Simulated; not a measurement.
**Tl9SbTe6: the band gap up the ladder of functionals**

One table from this session's results is given with a row withheld; the runs are named, their logs left out.

Code: an electronic-structure code. PAW datasets, plane waves. (Simulation; spin polarisation is off.)

### The structure to begin with

The cell was relaxed beforehand with r2SCAN+rVV10.

It is tetragonal, I4 (No. 79); conventional cell a = 8.847 Å, c = 13.174 Å, 32.22 Å³ an atom. Near Tl stand 5 Te at 3.18–3.59 Å and 4 Tl at 3.48–3.65 Å; near Tl stand 4 Te at 3.17–3.57 Å and 3 Tl at 3.48–3.57 Å; near Tl stand 6 Te at 3.33–3.55 Å; near Sb stand 6 Te at 2.94–3.35 Å; near Te stand 1 Sb at 2.94 Å and 5 Tl at 3.55–3.59 Å.

As a file:

```cif
data_structure
_symmetry_space_group_name_H-M 'I4'
_symmetry_Int_Tables_number 79
_cell_length_a 8.8465
_cell_length_b 8.8465
_cell_length_c 13.1744
_cell_angle_alpha 90.000
_cell_angle_beta 90.000
_cell_angle_gamma 90.000
_cell_volume 1031.05
loop_
_atom_site_label
_atom_site_type_symbol
_atom_site_symmetry_multiplicity
_atom_site_Wyckoff_symbol
_atom_site_fract_x
_atom_site_fract_y
_atom_site_fract_z
_atom_site_occupancy
Tl1 Tl 8 c 0.85995 0.65119 0.15171 1
Tl2 Tl 8 c 0.14624 0.64790 0.33317 1
Tl3 Tl 2 a 0.50000 0.50000 0.49501 1
Sb1 Sb 2 a 0.50000 0.50000 0.00211 1
Te1 Te 2 a 0.50000 0.50000 0.22519 1
Te2 Te 8 c 0.15035 0.32234 0.49263 1
Te3 Te 2 a 0.00000 0.00000 0.24779 1
```

The first run:

Contents of input.yaml:

```yaml
crystal:
  lattice:
    - [-4.4232700247, 4.4232700247, 6.5872117793]
    - [4.4232700247, -4.4232700247, 6.5872117793]
    - [4.4232700247, 4.4232700247, -6.5872117793]
  atoms:
    - { symbol: Tl, position: [0.8028933203, 0.0116559179, 0.5111326702] }
    - { symbol: Tl, position: [0.9810759304, 0.479416357, 0.7941490543] }
    - { symbol: Tl, position: [0.9950125064, 0.9950125064, 0.0] }
    - { symbol: Tl, position: [0.6852673027, 0.186926876, 0.2058509457] }
    - { symbol: Tl, position: [0.5005232477, 0.29176065, 0.4888673298] }
    - { symbol: Tl, position: [0.29176065, 0.8028933203, 0.7912374023] }
    - { symbol: Tl, position: [0.479416357, 0.6852673027, 0.4983404267] }
    - { symbol: Tl, position: [0.186926876, 0.9810759304, 0.5016595733] }
    - { symbol: Tl, position: [0.0116559179, 0.5005232477, 0.2087625977] }
    - { symbol: Sb, position: [0.502107716, 0.502107716, 0.0] }
    - { symbol: Te, position: [0.7251863411, 0.7251863411, 0.0] }
    - { symbol: Te, position: [0.8149645927, 0.6429758739, 0.4726838696] }
    - { symbol: Te, position: [0.6429758739, 0.1702920043, 0.8280112811] }
    - { symbol: Te, position: [0.2477858406, 0.2477858406, 0.0] }
    - { symbol: Te, position: [0.3422807231, 0.8149645927, 0.1719887189] }
    - { symbol: Te, position: [0.1702920043, 0.3422807231, 0.5273161304] }
kpoints:
  mp_grid: { grid: [4, 4, 4] }
  band_path:
    path:
      - [[0.0, 0.0, 0.0], [1.681326603327e-18, -1.681326603327e-18, 0.5], [0.25, 0.25, 0.25], [-6.907387540929e-18, 0.5, 6.907387540929e-18], [0.0, 0.0, 0.0], [0.5, 0.5, -0.5], [0.3627258868532, 0.6372741131468, -0.3627258868532]]
      - [[-0.3627258868532, 0.3627258868532, 0.3627258868532], [0.0, 0.0, 0.0]]
      - [[1.681326603327e-18, -1.681326603327e-18, 0.5], [-0.2254517737064, 0.2254517737064, 0.5]]
      - [[0.5, 0.5, -0.2254517737064], [0.5, 0.5, -0.5]]
    npoints: 10
hamiltonian:
  xc: pbe
scf:
  occupations: { method: fermi_dirac, width: 0.02 }
  n_extra_bands: 8
output:
  forces: true
  stress: true
  eigenvalues: true
```

Steps of the session up to this table: PBE band path; r2SCAN at the same geometry; HSE06 at the same geometry; PBE+SOC; PBE0 at the same geometry.

One table of the session follows, with a row left open; its other results are not shown here.

```
  level  gap (eV)
    PBE         ?
 r2SCAN      0.69
  HSE06      0.74
PBE+SOC      0.26
   PBE0      1.19
```

Q: Estimate the row for PBE from the others.

**Answer.** gap (eV): 0.50. In the column «gap (eV)» it lies between PBE+SOC (0.26) and r2SCAN (0.69).

Meshes: PBE 4×4×4, r2SCAN 4×4×4, HSE06 2×2×2, PBE+SOC 4×4×4, PBE0 2×2×2

In words: The gap runs from 0.26 eV (PBE+SOC) to 1.19 eV (PBE0). Against HSE06, PBE is short by 0.24 eV, at 67 % of it, and r2SCAN 93 %. PBE0 lies 0.45 eV above HSE06, which differs from it by screening the long-range exchange.

Limits of these values: Warnings in the runs' records: stress scf threshold loose, stress exchange threshold loose.

Run times: 5 timed runs behind this (inputs of 16 atoms) took 22 s to 4.1 min of wall time each (median 41 s), on one NVIDIA H100 GPU, with 2 threads of AMD EPYC 7R13 (Zen 3). Of these: PBE band structure, 22 s; r2SCAN single point, 41 s; PBE0 single point, 2.5 min; HSE06 single point, 4.1 min. This isn't a like-for-like benchmark. The hosts were shared, so the times are rough. The program was a development build.
